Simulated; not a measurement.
**LuSe: a Lu atom hops into a vacancy**

Aim: the barrier for Lu5 to jump 3.96 Å into the empty Lu site beside it, in a 2×2×2 supercell of LuSe with one Lu atom removed. The band relaxes its own ends first.

Method: DFT PBE, plane waves, PAW, scalar-relativistic, no spin polarisation.

## Step 1: The structure to begin with

The cell holds 15 atoms (Lu7Se8): a = 8.003 Å, b = 8.003 Å, c = 8.003 Å, α = 60.00°, β = 60.00°, γ = 60.00°.

The empty site lies at (5.66, 0.00, 5.66) Å, and Lu5 starts at (2.86, 0.00, 2.86) Å. All atoms were shaken by about 0.02 Å to break the symmetry.

As a file:

```xyz
15
Lattice="0.0000 5.6587 5.6587 5.6587 0.0000 5.6587 5.6587 5.6587 0.0000" Properties=species:S:1:pos:R:3 pbc="T T T"
Se    2.8305    2.7927    2.8214
Se    5.6693    5.6341    2.8287
Lu    2.8296    2.8500    0.0134
Se    5.6781    2.8037    5.6665
Lu    2.8570   -0.0033    2.8640
Se    8.4869    5.6613    5.6498
Lu    5.6772    2.8397    2.8358
Se    2.8281    5.6485    5.6569
Lu    0.0097    2.8251    2.8491
Se    5.6548    8.5003    5.6671
Lu    2.8173    5.6561    2.8345
Se    5.6653    5.6431    8.4839
Lu    2.8478    2.8151    5.6469
Se    8.4947    8.5176    8.4858
Lu    5.6782    5.6690    5.6620
```

## Step 2: Nudged elastic band

crystal.atoms is the first end and neb.final_atoms the second, which differs in Lu5 alone.

input.yaml reads:

```yaml
crystal:
  lattice:
    - [0.0, 5.658662, 5.658662]
    - [5.658662, 0.0, 5.658662]
    - [5.658662, 5.658662, 0.0]
  atoms:
    - { symbol: Se, position: [0.2459512, 0.25264244, 0.24757053] }
    - { symbol: Se, position: [0.24683555, 0.25305387, 0.74883106] }
    - { symbol: Lu, position: [0.00298999, -0.00062008, 0.50066264] }
    - { symbol: Se, position: [0.24670864, 0.75467225, 0.24875599] }
    - { symbol: Lu, position: [0.00033335, 0.50579507, -0.00090877] }
    - { symbol: Se, position: [0.24954162, 0.74889099, 0.75091718] }
    - { symbol: Lu, position: [-0.00014776, 0.50129362, 0.50198777] }
    - { symbol: Se, position: [0.74905907, 0.2506293, 0.24915323] }
    - { symbol: Lu, position: [0.50051692, 0.00298091, -0.00126386] }
    - { symbol: Se, position: [0.75217772, 0.2493198, 0.75000478] }
    - { symbol: Lu, position: [0.50129382, -0.00037821, 0.49824467] }
    - { symbol: Se, position: [0.74767706, 0.75160603, 0.24956919] }
    - { symbol: Lu, position: [0.4960645, 0.50185809, 0.00141205] }
    - { symbol: Se, position: [0.7518307, 0.74777875, 0.75340108] }
    - { symbol: Lu, position: [0.4994765, 0.50110683, 0.50235238] }
kpoints:
  mp_grid: { grid: [2, 2, 2] }
magnetization:
  spin_polarized: false
scf:
  occupations: { method: gaussian, width: 0.1 }
hamiltonian:
  pseudopotentials: { kind: paw }
  xc: pbe
basis:
  ecutwfc: 420
neb:
  images: 5
  relax_end_points: true
  climbing: true
  f_tol: 0.05
  max_iterations: 40
  order_check: false
  final_atoms:
    - { symbol: Se, position: [0.2459512, 0.25264244, 0.24757053] }
    - { symbol: Se, position: [0.24683555, 0.25305387, 0.74883106] }
    - { symbol: Lu, position: [0.00298999, -0.00062008, 0.50066264] }
    - { symbol: Se, position: [0.24670864, 0.75467225, 0.24875599] }
    - { symbol: Lu, position: [0.00033342, 1.0006293, 0.00016816] }
    - { symbol: Se, position: [0.24954162, 0.74889099, 0.75091718] }
    - { symbol: Lu, position: [-0.00014776, 0.50129362, 0.50198777] }
    - { symbol: Se, position: [0.74905907, 0.2506293, 0.24915323] }
    - { symbol: Lu, position: [0.50051692, 0.00298091, -0.00126386] }
    - { symbol: Se, position: [0.75217772, 0.2493198, 0.75000478] }
    - { symbol: Lu, position: [0.50129382, -0.00037821, 0.49824467] }
    - { symbol: Se, position: [0.74767706, 0.75160603, 0.24956919] }
    - { symbol: Lu, position: [0.4960645, 0.50185809, 0.00141205] }
    - { symbol: Se, position: [0.7518307, 0.74777875, 0.75340108] }
    - { symbol: Lu, position: [0.4994765, 0.50110683, 0.50235238] }
```

Run with:

```sh
$ dft run input.yaml --threads 4 --pin off --max-ram 8192MiB --backend cpu --events-out ev --progress --plain --runs-dir out
```

The program printed:

```text
Warning: neb: disabling space-group detection — the band's intermediate images generally break the endpoint symmetry, so no spatial operation reduces the k-mesh or symmetrises the density, except that a semilocal band can use its path's symmetry ahead of convergence; time reversal is kept, so that k and −k are solved as one point where they differ and the mesh holds both, and exact exchange and, on two spinor components, a DFT+U term hold to it where the run has them: on two components no moment then forms, and a state that bears one, which a typed moment (crystal.atoms[].spin; refused beside efield: under a hybrid functional) reaches, can lie lower, under hf by electronvolts; crystal.symmetry.detect: false (a key that needs symmetry detection or time reversal refuses this as the deck is read) with time_reversal: false beside it drops time reversal too
Warning: RAYON_NUM_THREADS=4 ignored (pool sized by the plan → 4); use --threads N
Engine: dft, x86_64-unknown-linux-gnu
Pseudopotentials: kind: paw
Pseudopotential: Se, paw, valence charge 16, recommended cutoff 420 eV (normal), Se.paw
Pseudopotential: Lu, paw, valence charge 25, recommended cutoff 420 eV (normal), Lu.paw
Functional definition: PBE
  parameter kappa = 0.804
  parameter beta = 0.06672455060314922
  exchange = pbe_x(kappa = kappa, mu = beta*pi^2/3)
  correlation = pbe_c(beta = beta)
parallel-image band execution: 4 concurrent image workers
NEB image 0
Crystal: 15 atoms, lattice volume = 362.386 Å³
Basis set: ecut = 420 eV, 7119 PW (Γ), exchange–correlation on 108×108×108 points (8 copies of the dense FFT grid, shifted against one another)
Bands: 182, of which v1, the nominal top of the filled ones, is band 152 counted from 1 (151 counted from 0)
Symmetry: 1 space group operations
k-points: 8
Non-local potential: Se, projectors of the file, l = 0: 2, l = 1: 2, l = 2: 3, l = 3: 1
Non-local potential: Lu, projectors of the file, l = 0: 3, l = 1: 2, l = 2: 2, l = 3: 3
PAW form: soft (Blöchl's): semilocal exchange-correlation on the pseudo side does not see the compensation charge
PAW one-centre angular grid: Se, 590 points (default); XC on 64 Gauss nodes
PAW one-centre angular grid: Lu, 590 points (default); XC on 64 Gauss nodes
Initial density: superposition of atomic densities (neutral atoms: chi_scale 0, normalization atom), corrected by the library's trained network
Initial wavefunctions: pseudopotential atomic-orbital guess
Functional: x = pbe(κ = 0.804, μ = 0.2195149727645171), c = pbe(β = 0.06672455060314922)
SCF iter   1: F=—  HF=-146904.211421 eV  |F-HF|=—  |Δ(HF+E_count)|=         —  Δρ=2.90e-3  dr2=1.45e-1  ethr=1.77e-3  ⟨swp⟩=6.1  Hψ=5749  notcnv=0  defer=14
preconditioner: auto → LDOS  [metal: Δε(μ)=0.070 eV  Ē_g=13.132 eV  σ=0.100 eV  W_gap=0.37  n_scr=112 (ndim 8)  ℏωp=28.2 eV  f_vac=0.044  D(μ)=15.86/eV (n_scr^D=136)  β→1.0]
SCF iter   2: F=—  HF=-146904.174846 eV  |F-HF|=—  |Δ(HF+E_count)|=   3.66e-2  Δρ=1.63e-3  dr2=3.58e-2  ethr=4.78e-5  ⟨swp⟩=2.5  Hψ=2971  notcnv=0  defer=96
SCF iter   3: F=—  HF=-146904.181832 eV  |F-HF|=—  |Δ(HF+E_count)|=   6.99e-3  Δρ=1.98e-3  dr2=1.17e-2  ethr=1.18e-5  ⟨swp⟩=3.0  Hψ=2547  notcnv=0  defer=96
SCF iter   4: F=—  HF=-146904.169824 eV  |F-HF|=—  |Δ(HF+E_count)|=   1.20e-2  Δρ=6.73e-4  dr2=3.31e-3  ethr=3.86e-6  ⟨swp⟩=3.0  Hψ=3844  notcnv=0  defer=98
SCF iter   5: F=—  HF=-146904.169190 eV  |F-HF|=—  |Δ(HF+E_count)|=   6.33e-4  Δρ=2.35e-4  dr2=2.96e-4  ethr=1.09e-6  ⟨swp⟩=3.0  Hψ=2512  notcnv=0  defer=98
SCF iter   6: F=—  HF=-146904.169220 eV  |F-HF|=—  |Δ(HF+E_count)|=   2.98e-5  Δρ=9.54e-5  dr2=3.82e-5  ethr=9.77e-8  ⟨swp⟩=2.0  Hψ=2480  notcnv=0  defer=98
SCF iter   7: F=—  HF=-146904.169056 eV  |F-HF|=—  |Δ(HF+E_count)|=   1.64e-4  Δρ=3.74e-5  dr2=7.11e-6  ethr=1.26e-8  ⟨swp⟩=2.2  Hψ=2592  notcnv=0  defer=98
SCF iter   8: F=—  HF=-146904.169056 eV  |F-HF|=—  |Δ(HF+E_count)|=   4.41e-7  Δρ=2.24e-5  dr2=2.32e-6  ethr=2.35e-9  ⟨swp⟩=3.0  Hψ=2893  notcnv=0  defer=98
[... 105 lines left out ...]
[... 1 line left out ...]
NEB iter   6: max|band force component| = 4.996e-2 eV/Å  barrier→ = 2.6078 eV  barrier← = 2.6078 eV  CI = image 3  Δτ_max = 0.0000 Å  (41 SCF iters)
SCF converged after 8 iterations
Free energy (F): -146901.784451 eV
Harris-Foulkes:  -146901.784451 eV  (|F-HF|=1.80e-8)
Internal energy: -146901.742457 eV  (E = F + TS)
E sigma→0 (E₀):  -146901.763454 eV
Entropy (-TS):   -0.041994 eV (-2.800 meV/atom)
Fermi energy:    13.741465 eV
--- Per-component energies (eV) ---
  E_band       = -2749.751449
  E_kinetic    = 3900.008894
  E_local      = -66874.977231  (includes V_loc(G=0)·N_el)
  E_nonlocal   = -737.279239
  E_hartree    = 29672.831583
  E_xc         = -2375.090730
  E_vxc        = -2612.797234  (∫ρ·V_xc dr)
  E_paw        = -66905.186291  (= ΣΔE_a)
  E_vpaw       = 4229.633250  (= ΣTr[D̂ρ^β])
  E_aug_tail   = -0.004529  (compensation charges beyond the density's cutoff)
  E_ewald      = -43582.044915
  E_smearing   = -0.041994  (= −TS)
  E_closure    = -0.000000  (closes the sum)
  Σ components = -146901.784451   (vs F -146901.784451, Δ=0.00e0)
--- Forces (eV/Å), atoms counted from 1 ---
  atom   1  Se     0.00168819    -0.01388332    -0.00199185
  atom   2  Se    -0.00655833     0.00302091     0.00244200
  atom   3  Lu     0.02655659    -0.00844849     0.01159208
  atom   4  Se    -0.00697200    -0.02634217    -0.00706215
  atom   5  Lu    -0.00425961     0.02105981    -0.00051350
  atom   6  Se     0.04140872    -0.01018689    -0.03865671
  atom   7  Lu    -0.00962923     0.01139843    -0.02700631
  atom   8  Se     0.00161975     0.00305239    -0.00478429
  atom   9  Lu     0.01298709    -0.00970377     0.02544666
  atom  10  Se     0.01116618     0.00939769     0.01108873
  atom  11  Lu     0.00205164     0.00924932     0.00337953
  atom  12  Se    -0.04121888    -0.01036933     0.04290599
  atom  13  Lu    -0.02590612     0.00988632    -0.01119646
  atom  14  Se     0.00535049     0.01269741     0.00155148
  atom  15  Lu    -0.00825571    -0.00086124    -0.00721816
  max |Σ_I F_I| component: 3.29e-5 eV/Å
--- Band table (eV; the first three rows and the last of 8) ---
[... 4 lines left out ...]
this run last wrote the band of iteration 6 to <dir>
--- NEB band (7 images, 6 band iterations, 335 SCF iterations, 203 more in tests of the images' electronic states and relaxations of end points) ---
  forward barrier  = 2.607779 eV
  backward barrier = 2.607795 eV
  lagrangian_above_aufbau_ev (what the smearing adds, to first order; not taken off the barriers): saddle image -0.026544 eV, end points -0.027525 and -0.027571 eV
  climbing image's point = of an order that was not read
  energies are F+E_penalty+E_count in eV, relative to image 0
  image     s (Å)  Δ vs image 0  max|band force component| (eV/Å)
      0    0.0000      0.000000                                 —
      1    0.7900      0.542568                          3.861e-2
      2    1.5800      1.758317                          4.051e-2
  *   3    2.3700      2.607779                          4.223e-2
      4    3.1620      1.756980                          4.434e-2
      5    3.9540      0.547521                          4.996e-2
      6    4.7458     -0.000017                                 —
  climbing-image geometry (image 3):
  cell:  # Å, volume = 362.3859 Å³
    - [0.0, 5.658662, 5.658662]
    - [5.658662, 0.0, 5.658662]
    - [5.658662, 5.658662, 0.0]
  atoms:
    - { symbol: Se, position: [0.23342702034567234, 0.2873612452212372, 0.2339449124481821] }
    - { symbol: Se, position: [0.2259507713298472, 0.25148146929242177, 0.7732176399699533] }
    - { symbol: Lu, position: [0.01207506774710553, 0.0063238485151982295, 0.47577855916539435] }
    - { symbol: Se, position: [0.23390306850890502, 0.746595058855982, 0.23457053823950363] }
    - { symbol: Lu, position: [0.0020212561880159075, 0.7484200754460626, 0.0029258325957116083] }
    - { symbol: Se, position: [0.31354739824110633, 0.7518461747181078, 0.6848213030738868] }
    - { symbol: Lu, position: [-0.014372331250720294, 0.4960185776631754, 0.5251342798894553] }
    - { symbol: Se, position: [0.7723593806842199, 0.2514732069977375, 0.22680922281536264] }
    - { symbol: Lu, position: [0.4751875793454413, 0.0062522055513468955, 0.012683780411461537] }
    - { symbol: Se, position: [0.7649079583978212, 0.21568416560280268, 0.7655770848140585] }
    - { symbol: Lu, position: [0.49870564800062533, 0.04201747196259986, 0.49958050582142566] }
    - { symbol: Se, position: [0.683924188256507, 0.7518531011169325, 0.31444099896556443] }
    - { symbol: Lu, position: [0.5245471409197375, 0.4960726687864907, -0.013761933971464857] }
    - { symbol: Se, position: [0.7645893913079544, 0.7556550651424705, 0.7651053572062256] }
    - { symbol: Lu, position: [0.4995353769777613, 0.46099244012743523, 0.5004003035552792] }
```

Run time: 9.5 min. Hardware: 4 threads of AMD EPYC 7R13 (Zen 3), shared host; peak memory 3.2 GiB.

## Step 3: What the band shows

The 5 inner images lie between the fixed ends 0 and 6. Energy is taken from image 0, and the path length is the program's own coordinate along the band.

| image | path (Å) | energy (eV) | Lu5 x y z (Å) | band force (eV/Å) |
| --- | --- | --- | --- | --- |
| 0 | 0.000 | 0.0000 | 2.84 0.11 2.83 | - |
| 1 | 0.790 | 0.5426 | 3.21 0.07 3.21 | 0.039 |
| 2 | 1.580 | 1.7583 | 3.70 0.00 3.70 | 0.041 |
| 3* | 2.370 | 2.6078 | 4.25 0.03 4.25 | 0.042 |
| 4 | 3.162 | 1.7570 | 4.80 0.03 4.80 | 0.044 |
| 5 | 3.954 | 0.5475 | 5.29 -0.06 5.28 | 0.050 |
| 6 | 4.746 | 0.0000 | 5.66 -0.11 5.66 | - |

The star marks the climbing image.

image, energy (eV) and a bar:
```
        0      0.000 
        1      0.543 ######
        2      1.758 ####################
        3      2.608 ##############################
        4      1.757 ####################
        5      0.548 ######
        6      0.000
```

How the highest energy settled:

| iteration | highest image above image 0 (eV) | largest band force (eV/Å) |
| --- | --- | --- |
| 1 | 10.7103 | 13.034 |
| 2 | 5.4594 | 6.072 |
| 3 | 3.2717 | 2.481 |
| 4 | 2.6582 | 0.588 |
| 5 | 2.6110 | 0.104 |
| 6 | 2.6078 | 0.050 |

The band as a trajectory file:

```xyz
15
Lattice="0.000 5.659 5.659 5.659 0.000 5.659 5.659 5.659 0.000" Properties=species:S:1:pos:R:3 pbc="T T T" image=0 dE=0.0000
Se    2.838    2.826    2.833
Se    5.666    5.655    2.804
Lu    2.837    2.826    0.117
Se    5.667    2.797    5.663
Lu    2.837    0.109    2.833
Se    8.526    5.655    5.663
Lu    5.554    2.826    2.834
Se    2.809    5.655    5.663
Lu    0.121    2.826    2.834
Se    5.667    8.514    5.663
Lu    2.837    5.542    2.833
Se    5.667    5.655    8.521
Lu    2.837    2.826    5.550
Se    8.496    8.484    8.492
Lu    5.667    5.655    5.663
15
Lattice="0.000 5.659 5.659 5.659 0.000 5.659 5.659 5.659 0.000" Properties=species:S:1:pos:R:3 pbc="T T T" image=1 dE=0.5426
Se    2.889    2.787    2.885
Se    5.819    5.653    2.744
Lu    2.744    2.796    0.118
Se    5.598    2.771    5.594
Lu    3.214    0.065    3.210
Se    8.385    5.658    5.873
Lu    5.644    2.851    2.735
Se    2.748    5.654    5.815
Lu    0.122    2.796    2.741
Se    5.586    8.543    5.582
Lu    3.017    5.576    3.013
Se    5.878    5.658    8.381
Lu    2.739    2.851    5.640
Se    8.549    8.535    8.545
Lu    5.559    5.661    5.554
15
Lattice="0.000 5.659 5.659 5.659 0.000 5.659 5.659 5.659 0.000" Properties=species:S:1:pos:R:3 pbc="T T T" image=2 dE=1.7583
Se    2.933    2.693    2.930
Se    5.814    5.655    2.709
Lu    2.714    2.766    0.083
Se    5.557    2.720    5.553
Lu    3.702    0.002    3.698
Se    8.249    5.654    6.014
Lu    5.759    2.884    2.715
Se    2.714    5.655    5.810
Lu    0.086    2.766    2.710
Se    5.558    8.589    5.555
Lu    3.066    5.658    3.062
Se    6.019    5.654    8.245
Lu    2.718    2.884    5.756
Se    8.592    8.618    8.589
Lu    5.476    5.657    5.471
15
Lattice="0.000 5.659 5.659 5.659 0.000 5.659 5.659 5.659 0.000" Properties=species:S:1:pos:R:3 pbc="T T T" image=3 dE=2.6078
Se    2.950    2.645    2.947
Se    5.798    5.654    2.702
Lu    2.728    2.761    0.104
Se    5.552    2.651    5.548
Lu    4.252    0.028    4.246
Se    8.130    5.649    6.029
Lu    5.778    2.890    2.725
Se    2.706    5.654    5.794
Lu    0.107    2.761    2.724
Se    5.553    8.660    5.549
Lu    3.065    5.649    3.060
Se    6.034    5.649    8.125
Lu    2.729    2.890    5.775
Se    8.605    8.656    8.603
Lu    5.440    5.658    5.435
15
Lattice="0.000 5.659 5.659 5.659 0.000 5.659 5.659 5.659 0.000" Properties=species:S:1:pos:R:3 pbc="T T T" image=4 dE=1.7570
Se    2.943    2.716    2.940
Se    5.790    5.655    2.685
Lu    2.742    2.766    0.116
Se    5.568    2.699    5.564
Lu    4.802    0.034    4.797
Se    8.143    5.649    5.908
Lu    5.791    2.884    2.753
Se    2.690    5.655    5.785
Lu    0.120    2.767    2.738
Se    5.568    8.623    5.564
Lu    3.028    5.652    3.024
Se    5.913    5.649    8.138
Lu    2.757    2.884    5.788
Se    8.602    8.585    8.599
Lu    5.438    5.640    5.433
15
Lattice="0.000 5.659 5.659 5.659 0.000 5.659 5.659 5.659 0.000" Properties=species:S:1:pos:R:3 pbc="T T T" image=5 dE=0.5475
Se    2.916    2.765    2.912
Se    5.756    5.656    2.679
Lu    2.853    2.801    0.102
Se    5.612    2.781    5.608
Lu    5.290   -0.056    5.285
Se    8.284    5.652    5.772
Lu    5.759    2.854    2.721
Se    2.684    5.656    5.751
Lu    0.106    2.801    2.849
Se    5.612    8.529    5.608
Lu    2.944    5.646    2.939
Se    5.777    5.652    8.279
Lu    2.725    2.854    5.755
Se    8.563    8.537    8.559
Lu    5.484    5.730    5.480
15
Lattice="0.000 5.659 5.659 5.659 0.000 5.659 5.659 5.659 0.000" Properties=species:S:1:pos:R:3 pbc="T T T" image=6 dE=0.0000
Se    2.836    2.797    2.831
Se    5.694    5.656    2.832
Lu    2.948    2.826    0.002
Se    5.665    2.826    5.661
Lu    5.665   -0.115    5.661
Se    8.494    5.655    5.632
Lu    5.665    2.826    2.719
Se    2.836    5.656    5.690
Lu    0.006    2.826    2.944
Se    5.665    8.485    5.661
Lu    2.836    5.656    2.831
Se    5.636    5.656    8.490
Lu    2.724    2.826    5.661
Se    8.494    8.514    8.490
Lu    5.665    5.768    5.661
```

## Step 4: What came out

| quantity | value |
| --- | --- |
| relaxation of the ends | 0.223 eV lower, moves up to 0.12 Å; 0.210 eV lower, moves up to 0.12 Å |
| barrier forwards | 2.61 eV |
| barrier backwards | 2.61 eV |
| second end relative to first | 0.000 eV |
| highest image | 3 of 0 to 6, climbing |
| band iterations | 6 |

What this shows: The barrier from the first end is 2.61 eV, 101 times kT at 300 K, which at an assumed attempt frequency of 10^13 s⁻¹ means a rate near 10^-31 s⁻¹. The ends differ by 1 meV at most. The input switches the test of curvatures off, so the top was not shown to be a first-order saddle. In 15 atoms the vacancy feels its images, and neither cell size nor mesh was tested. The k-mesh is coarse for this cell.
